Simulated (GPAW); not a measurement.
Crystal: MoWSe4.

```
W Mo Se
1.0
     3.32763    0.00000    0.00000
    -1.66381    2.88181    0.00000
     0.00000    0.00000   14.32333
W Mo Se
1 1 4
Direct
  0.33333 0.66667 0.00000
  0.00000 0.00000 0.50000
  0.00000 0.00000 0.88257
  0.33333 0.66667 0.61682
  0.33333 0.66667 0.38318
  0.00000 0.00000 0.11743
```

The cell comes from a database or a generator and needn't be the stable form of this composition.

Base run:

```yaml
Program: GPAW 26.7.0
Functional: PBEsol
Potentials_or_basis: PAW data sets generated in the run's folder for this functional
Cutoff: 600 eV
Basis: pw
k_mesh: 7 × 7 × 2
Occupations: fermi-dirac, width 0.05 eV
Spin: no spin polarisation
Hubbard_terms: Mo d U = 3 eV
```

Its results: band gap on the k mesh 1.34 eV, indirect (least direct gap 1.52 eV); pressure -4.5 GPa; largest force 0.474 eV/Å.

Q: The run is repeated on the same cell with these changes: hubbard terms from Mo d U = 3 eV to Mo d U = 8 eV. What comes out?

A: Band gap on the k mesh 1.16 eV, indirect (least direct gap 1.63 eV); pressure -4.1 GPa; largest force 0.475 eV/Å.

Caveats: spin-orbit coupling is left out, which moves the levels of the heavy elements; the mesh misses the band edges, which the band path finds closer together; this functional lacks dispersion, which binds the layers, so the pressure and a relaxed spacing across them are unreliable.

Not every run made on this cell is shown here.

Of two timed runs behind this (PBEsol+U band structure; inputs of 6 atoms), the shorter took 4.7 min of wall time and the longer 5.7 min, on one thread of Arm Neoverse V2. The hosts were shared with other jobs, which can slow a run.
